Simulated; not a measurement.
Runs of the program on Si. Symmetry: P6_3/mmc, No. 194, hexagonal system. Conventional cell: a = 3.831 Å, b = 3.831 Å, c = 6.333 Å, α = 90.00°, β = 90.00°, γ = 120.00°. Around Si (site symmetry 3m) lie 4 Si at 2.35 to 2.37 Å. This isn't the form of Si at room conditions, which is diamond.

```tsv
task	level	potentials or basis	spin	cutoff (eV)	smearing	basis error allowed	gap on the mesh (eV)	pressure (GPa)	V0 of scaled cells (Å³/atom)	B0 (GPa)	largest force (eV/Å)
equation of state	PBEsol	all-electron LAPW, scalar-relativistic	off	-	fermi-dirac 0.05 eV	0.002 eV/atom	-	-	20.02	94	-
equation of state	LDA	all-electron LAPW, scalar-relativistic	off	-	fermi-dirac 0.05 eV	0.002 eV/atom	-	-	19.67	96	-
equation of state	r2SCAN	all-electron LAPW, scalar-relativistic	off	-	fermi-dirac 0.05 eV	0.002 eV/atom	-	-	(b)	97	-
band structure	r2SCAN	all-electron LAPW, scalar-relativistic	off	197	fermi-dirac 0.05 eV	0.002 eV/atom	0.60	0.2	-	-	-
band structure	PBEsol	all-electron LAPW, scalar-relativistic	off	197	fermi-dirac 0.05 eV	0.002 eV/atom	0.31	-0.5	-	-	0.01
band structure	LDA	all-electron LAPW, scalar-relativistic	off	197	fermi-dirac 0.05 eV	0.002 eV/atom	0.32	(a)	-	-	0.02
band structure	BLYP+D3(BJ)+ATM	all-electron PAW datasets made for the crystal	collinear, random start	180	fermi-dirac 0.15 eV	-	0.65	(c)	-	-	0.01
```

Alike in all rows: cell as given; k mesh 8 × 8 × 4.

Task: Estimate the missing entries.

Result: (a) -2.1; (b) 20.16; (c) -1.0.

Caveats: the cell was scaled at fixed shape and fractional positions, which overstates the stiffness of a crystal with free parameters, most of all of layers and chains (some runs).

A k mesh can miss the band edges.

Not every run made on this cell is shown here.

Time and hardware: 7 timed runs behind this (inputs of 4 atoms) took 11 to 63 s of wall time each (median 12 s), on 2 threads of various AMD EPYC and Intel Xeon processors. For example: LDA band structure, 11 s; LDA equation of state, 11 s; PBEsol equation of state, 12 s; PBEsol band structure, 12 s; r2SCAN band structure, 13 s; r2SCAN equation of state, 14 s. This isn't a like-for-like benchmark. The hosts were shared, so the times are rough. The program was a development build.
